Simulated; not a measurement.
**Point defect: I interstitial in AgI**

Level of theory: DFT PBE, scalar-relativistic, plane waves, PAW. Run with 420 eV cutoff, 2×2×2 k-mesh, shifted by half a step, Gaussian smearing of 0.01 eV, collinear spin in charge 0 alone.

Host crystal, relaxed:

```
CELL_PARAMETERS angstrom
-2.34244 2.34244 3.31693
2.34244 -2.34244 3.31693
2.34244 2.34244 -3.31693
ATOMIC_POSITIONS crystal
Ag 0.25000 0.75000 0.50000
I 0.00000 0.00000 0.00000
```

Supercell of 32 atoms, rows in host cell vectors: -1 1 2; 3 1 2; -1 1 -2. Atoms relax at the host's cell, keeping the symmetry that the supercell leaves at the site. The cell is small, so energies carry finite-size errors of tenths of an eV. The host's Kohn–Sham gap is 1.34 eV. Atoms are taken from and returned to the elements' standard states. Charged cells are corrected for image charges with the computed static dielectric tensor (mean 7.5) and aligned with the host's potential at far atoms (alignment terms reach 0.33 eV; the program doubts the alignment in some charges, where it is up to 0.33 eV). No band-filling term is added, and the Fermi level counts from the host's valence band top.

Spin-orbit coupling is left out, which matters for the bands and energies of heavy elements.

Defect: I interstitial at (0.500, 0.500, 0.000) of the host cell.

(1) What is the formation energy of the neutral defect?

(2) Does the neutral defect carry a moment, and how do its surroundings relax?

(3) Charges 0, -1 were computed. Which is stable where in the gap?

## Answers

(1) 1.72 eV.

(2) It changes the cell's moment by 1.00 μB. The nearest neighbours before are 4 Ag at 2.87 Å, 4 I at 3.31 Å, 2 I at 3.32 Å; after relaxation the atoms near the site are 4 Ag at 2.83 Å; the largest move is 0.36 Å.

(3) Among the charges computed the stable one is 0 at the valence band top, changing to -1 at 0.48 eV. In charge 0 the cell has partly filled bands: a level of the defect may be part filled, the carrier may sit in the host's bands, or levels may cross between the k points, so transitions that involve it are doubtful. Other sites of the defect weren't tried. Levels between neighbouring charges: (0/-1) 0.48 eV.

Time and hardware: 5 of the runs behind this took 4.6 s to 5.4 min of wall time each (median 19 s), on 1 to 4 threads (processor not recorded). Among them: PBE single point (32 atoms), 19 s on 4 threads; PBE relaxation (2 runs, 33 atoms), 88 s to 5.4 min each on 4 threads. This isn't a like-for-like benchmark. The program was a development build.
